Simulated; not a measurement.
**YRh: a relaxation**

Aim: a sound relaxation of YRh. The structure is shown as the input types it.

Program: an electronic-structure code. Level of theory: Kohn-Sham DFT, with the functional, basis and potentials that each input names. These are calculated values, not measurements.

## (1) The starting structure

Symmetry: Pm-3m, No. 221, cubic system. Conventional cell: a = 3.407 Å, b = 3.407 Å, c = 3.407 Å, α = 90.00°, β = 90.00°, γ = 90.00°. Y (site symmetry m-3m) is surrounded by 8 Rh at 2.95 Å. Rh (site symmetry m-3m) has 8 Y at 2.95 Å as nearest neighbours.

Coordinates:

```
CELL_PARAMETERS angstrom
3.40700 0.00000 0.00000
0.00000 3.40700 0.00000
0.00000 0.00000 3.40700
ATOMIC_POSITIONS crystal
Y 0.50000 0.50000 0.50000
Rh 0.00000 0.00000 0.00000
```

## (2) The run

input.yaml

```yaml
crystal:
  lattice:
    - [3.407, 0.0, 0.0]
    - [0.0, 3.407, 0.0]
    - [0.0, 0.0, 3.407]
  atoms:
    - { symbol: "Y", position: [0.5, 0.5, 0.5] }
    - { symbol: Rh, position: [0.0, 0.0, 0.0] }
kpoints:
  mp_grid: { grid: [12, 12, 12] }
scf:
  occupations: { method: fermi_dirac, width: 0.1 }
  max_iter: 50
hamiltonian:
  xc: pbesol
  pseudopotentials: { kind: paw }
  hubbard: { sites: [{ species: "Y", l: d, u_eff: -5.0 }] }
relax:
  f_tol: 0.002
  max_steps: 80
  cell: {}
output:
  forces: true
  stress: true
```

Run with:

```
$ dft run input.yaml --threads 1 --pin off --max-ram 3072MiB --backend cpu --events-out ev --progress --plain --runs-dir out
```

Log, cut to the lines that bear on the results:

```text
Y: projections on atomic orbitals take those of the free atom [Ar 3d10] 4s2 4p6 4d1 5s2, of charge +0.00 (hamiltonian.pseudopotentials.projection_atoms); the dataset's partial waves leave at most 3.7e-6 of an orbital's norm unspanned inside its sphere
Rh: projections on atomic orbitals take those of the free atom [Ar 3d10] 4s2 4p6 4d8 5s1, of charge +0.00 (hamiltonian.pseudopotentials.projection_atoms); the dataset's partial waves leave at most 8.9e-6 of an orbital's norm unspanned inside its sphere
[...]
Pseudopotentials: kind: paw
Pseudopotential: Y, paw, valence charge 11, recommended cutoff 420 eV (normal), Y.paw
Pseudopotential: Rh, paw, valence charge 17, recommended cutoff 420 eV (normal), Rh.paw
Functional definition: PBEsol
[...]
Crystal: 2 atoms, lattice volume = 39.547 Å³
Basis set: ecut = 420 eV, 751 PW (Γ), exchange–correlation on 48×48×48 points (8 copies of the dense FFT grid, shifted against one another)
Bands: 18, of which v1, the nominal top of the filled ones, is band 14 counted from 1 (13 counted from 0)
Symmetry: 48 space group operations
Space group: Pm-3m (ITA 221), of the structure as read, at distance tolerance 3.4e-5 Å
k-points: 84 of 1728
[...]
SCF iter   1: F=—  HF=-10150.975054 eV  |F-HF|=—  |Δ(HF+E_count)|=         —  Δρ=3.84e-1  dr2=1.09e2  ethr=3.10e-3  ⟨swp⟩=4.1  Hψ=6122  notcnv=0
[...]
relax step   5: F+E_penalty+E_count = -10139.92191027 eV  Δ(F+E_penalty+E_count) = +5.016e-4 eV  max|allowed force component| = 2.991e-30 eV/Å  Δτ_max = 0.0000 Å  P = -0.025 GPa  Ω = 36.840 Å³  stress off target by 2.46e-2 GPa  SCF on the basis re-selected at this cell (its energy is not [...]
SCF converged after 6 iterations
Free energy (F): -10139.921910 eV
[...]
E sigma→0 (E₀):  -10139.902906 eV
Entropy (-TS):   -0.038008 eV (-19.004 meV/atom)
Fermi energy:    16.161917 eV
[...]
--- Forces (eV/Å), atoms counted from 1 ---
  atom   1  Y     -0.00000000     0.00000000     0.00000000
  atom   2  Rh     0.00000000     0.00000000    -0.00000000
[...]
--- Stress (GPa, compression-positive) ---
       -0.024605      -0.000000      -0.000000
       -0.000000      -0.024605      -0.000000
       -0.000000      -0.000000      -0.024605
  P = ⅓ Tr σ = -0.0246 GPa (-0.246 kbar)
Occupation matrices written to <dir>
--- Relaxed structure (4 steps of the walk, 3 accepted, 1 SCFs on fresh bases) ---
  F+E_penalty+E_count = -10139.92191027 eV   max|allowed force component| = 2.991e-30 eV/Å   (the final SCF, on the basis selected at the relaxed cell)
  cell:  # Å, volume = 36.8399 Å³
    - [3.3274090433612766, -1.6049416203226964e-34, 4.81482486096809e-34]
    - [9.62964972193618e-35, 3.3274090433612766, 0.0]
    - [-2.8888949165808538e-34, 0.0, 3.3274090433612766]
  atoms:
    - { symbol: Y, position: [0.5, 0.5, 0.5] }
    - { symbol: Rh, position: [-1.3388665801459778e-48, -1.338866580145978e-49, 1.1704190886730496e-97] }
```

Wall time 24 s (1 thread of Arm Neoverse V1, shared host); peak memory 0.39 GiB.

## (3) A second look at the input

The program finished normally. That alone doesn't make the input a sound one.

The suspect setting: hamiltonian.hubbard.sites is [{species: Y, l: d, u_eff: -5.0}]. A U of this value distorts the shell's occupations and the levels near the Fermi energy.

The test: delete hamiltonian.hubbard.sites.

## (4) A check with that setting changed

Besides the cure, the input differs in scf.max_iter, output requests.

input.yaml: that of step 2 with these lines changed.

```diff
@@ -12,3 +12,2 @@
   occupations: { method: fermi_dirac, width: 0.1 }
-  max_iter: 50
 hamiltonian:
@@ -16,3 +15,2 @@
   pseudopotentials: { kind: paw }
-  hubbard: { sites: [{ species: "Y", l: d, u_eff: -5.0 }] }
 relax:
@@ -24 +22,5 @@
   stress: true
+  write_density: true
+  write_potential: true
+  elf: true
+  volumetric_format: npy
```

Run with:

```
$ dft run input.yaml --threads 1 --pin off --max-ram 3072MiB --backend cpu --events-out ev --progress --plain --runs-dir out
```

The main lines of its log:

```text
[...]
Basis set: ecut = 420 eV, 751 PW (Γ), exchange–correlation on 48×48×48 points (8 copies of the dense FFT grid, shifted against one another)
[...]
k-points: 84 of 1728
[...]
SCF iter   1: F=—  HF=-10135.443014 eV  |F-HF|=—  |Δ(HF+E_count)|=         —  Δρ=1.19e-2  dr2=8.01e-2  ethr=1.77e-3  ⟨swp⟩=4.3  Hψ=6157  notcnv=0
preconditioner: auto → none  [metal: Δε(μ)=0.066 eV  Ē_g=11.446 eV  σ=0.100 eV  W_gap=0.16  n_scr=6 (ndim 8)  ℏωp=25.1 eV  f_vac=0.000  D(μ)=1.08/eV (n_scr^D=6)  sad-step TF]
SCF iter   2: F=—  HF=-10135.437983 eV  |F-HF|=—  |Δ(HF+E_count)|=   5.03e-3  Δρ=6.89e-3  dr2=3.12e-2  ethr=2.86e-4  ⟨swp⟩=1.0  Hψ=2184  notcnv=0
[...]
relax step   1: F+E_penalty+E_count = -10135.43416932 eV  Δ(F+E_penalty+E_count) = +0.000e0 eV  max|allowed force component| = 1.242e-29 eV/Å  Δτ_max = 0.0000 Å  P = -2.366 GPa  Ω = 39.547 Å³  (6 SCF iters, dr2 threshold 1.00e-7 eV, accepted)
[...]
Basis set: ecut = 420 eV, 739 PW (Γ), exchange–correlation on 48×48×48 points (8 copies of the dense FFT grid, shifted against one another)
[...]
relax step   2: F+E_penalty+E_count = -10135.42561634 eV  Δ(F+E_penalty+E_count) = +8.553e-3 eV  max|allowed force component| = 1.315e-30 eV/Å  Δτ_max = 0.0000 Å  P = +4.085 GPa  Ω = 37.546 Å³  energy of the carried Pulay correction = +3.312e-4 eV  (6 SCF iter
[...]
relax step   3: F+E_penalty+E_count = -10135.44029016 eV  Δ(F+E_penalty+E_count) = -6.121e-3 eV  max|allowed force component| = 8.677e-30 eV/Å  Δτ_max = 0.0000 Å  P = -0.129 GPa  Ω = 38.789 Å³  energy of the carried Pulay correction = +1.235e-4 eV  (7 SCF iter
[...]
relax step   4: F+E_penalty+E_count = -10135.44031384 eV  Δ(F+E_penalty+E_count) = -2.368e-5 eV  max|allowed force component| = 1.578e-30 eV/Å  Δτ_max = 0.0000 Å  P = +0.005 GPa  Ω = 38.746 Å³  energy of the carried Pulay correction = +1.305e-4 eV  (6 SCF iter
[...]
SCF iter   8: F=-10135.440175 eV  HF=-10135.440175 eV  |F-HF|=1.82e-12  |Δ(HF+E_count)|=  5.46e-12  Δρ=3.25e-10  dr2=2.13e-17  ethr=1.00e-12  ⟨swp⟩=1.0  Hψ=1512  notcnv=0
SCF iter   9: F=-10135.440175 eV  HF=-10135.440175 eV  |F-HF|=1.82e-12  |Δ(HF+E_count)|=  3.64e-12  Δρ=5.28e-11  dr2=5.49e-19  ethr=1.00e-12  ⟨swp⟩=1.0  Hψ=3361  notcnv=0
[...]
relax step   5: F+E_penalty+E_count = -10135.44017470 eV  Δ(F+E_penalty+E_count) = +1.391e-4 eV  max|allowed force component| = 4.010e-30 eV/Å  Δτ_max = 0.0000 Å  P = +0.007 GPa  Ω = 38.746 Å³  stress off target by 6.81e-3 GPa  SCF on the basis re-selected at 
[...]
SCF converged after 9 iterations
Free energy (F): -10135.440175 eV
[...]
E sigma→0 (E₀):  -10135.422754 eV
[...]
Fermi energy:    15.857757 eV
[...]
  P = ⅓ Tr σ = 0.0068 GPa (0.068 kbar)
[...]
--- Relaxed structure (4 steps of the walk, 3 accepted, 1 SCFs on fresh bases) ---
[...]
```

It took 16 s on 1 thread of Arm Neoverse V1, shared host; peak memory 0.36 GiB.

Density in a lattice plane of the grid's cell (edges 3.38 and 3.38 Å, at 0.500 of the third edge), which holds Y.

Values in e/Å³, 12 rows by 12 columns:
```
0.18 0.18 0.17 0.15 0.14 0.13 0.13 0.13 0.14 0.15 0.17 0.18
0.17 0.17 0.16 0.17 0.21 0.26 0.29 0.26 0.21 0.17 0.16 0.17
0.15 0.15 0.17 0.27 0.53 0.91 1.08 0.91 0.53 0.27 0.17 0.15
0.13 0.14 0.21 0.53 1.37 2.37 2.73 2.37 1.37 0.53 0.21 0.14
0.11 0.13 0.26 0.91 2.37 3.59 3.71 3.59 2.37 0.91 0.26 0.13
0.11 0.13 0.29 1.08 2.73 3.71 3.46 3.71 2.73 1.08 0.29 0.13
0.11 0.13 0.26 0.91 2.37 3.59 3.71 3.59 2.37 0.91 0.26 0.13
0.13 0.14 0.21 0.53 1.37 2.37 2.73 2.37 1.37 0.53 0.21 0.14
0.15 0.15 0.17 0.27 0.53 0.91 1.08 0.91 0.53 0.27 0.17 0.15
0.17 0.17 0.16 0.17 0.21 0.26 0.29 0.26 0.21 0.17 0.16 0.17
0.18 0.18 0.17 0.15 0.14 0.13 0.13 0.13 0.14 0.15 0.17 0.18
0.19 0.18 0.17 0.15 0.13 0.11 0.11 0.11 0.13 0.15 0.17 0.18
```
Columns run along the first of these edges and rows up along the second, over one cell in 12 and 12 even steps from the bottom left corner. Atoms in the plane (fractional): Y at (0.50, 0.50).

ELF in the same plane.

Ten even steps from ' ' (0.07) to '@' (0.85):
```
----====------::..              ..::------====--
====------::::..                  ..::::------==
==------::....          ..          ....::------
------::....    ..::----------::..    ....::----
----::....  ..::==++##########++==::..  ....::--
::::..    ..::++##%%@@@@@@@@@@%%##++::..    ..::
....      ::==##@@@@@@@@@@@@@@@@@@##==::      ..
..        --**@@@@@@@@%%%%%%@@@@@@@@**--        
        ..==##@@@@@@%%******%%@@@@@@##==..      
        ..==##@@@@@@##++++++##@@@@@@##==..      
        ..==##@@@@@@%%******%%@@@@@@##==..      
..        --**@@@@@@@@%%%%%%@@@@@@@@**--        
....      ::==##@@@@@@@@@@@@@@@@@@##==::      ..
::::..    ..::++##%%@@@@@@@@@@%%##++::..    ..::
----::....  ..::==++##########++==::..  ....::--
------::....    ..::----------::..    ....::----
==------::....          ..          ....::------
====------::::..                  ..::::------==
----====------::..              ..::------====--
----======----::::..          ..::::----======--
```
Columns run along the first of these edges and rows up along the second, over one cell in 24 and 20 even steps from the bottom left corner. Atoms in the plane (fractional): Y at (0.50, 0.50).

Both are smooth fields of the valence electrons: close to the nuclei they are not physical.

```tsv
run	ending	energy change	pressure (GPa)	gap (eV)	force (eV/Å)	cycles	time
first try	converged	-2.24 eV/atom (U changed: no physical gain or loss)	0.0	0.00	0.00	39	24 s
second try	converged	0	0.0	0.00	0.00	34	16 s
```

## (5) Outcome

```
                           quantity                      value
                          first try                  converged
                 fault in the input               unphysical U
                         second try                  converged
energy (zero set by the potentials)             -10135.4402 eV
                           pressure                   0.01 GPa
                    gap on the mesh  none (metal on this mesh)
                      largest force                 0.000 eV/Å
```

What this shows: Both runs converge, but their results differ; on mending, the final volume goes from 36.84 to 38.75 Å³. Only the second answers the question as it was meant.
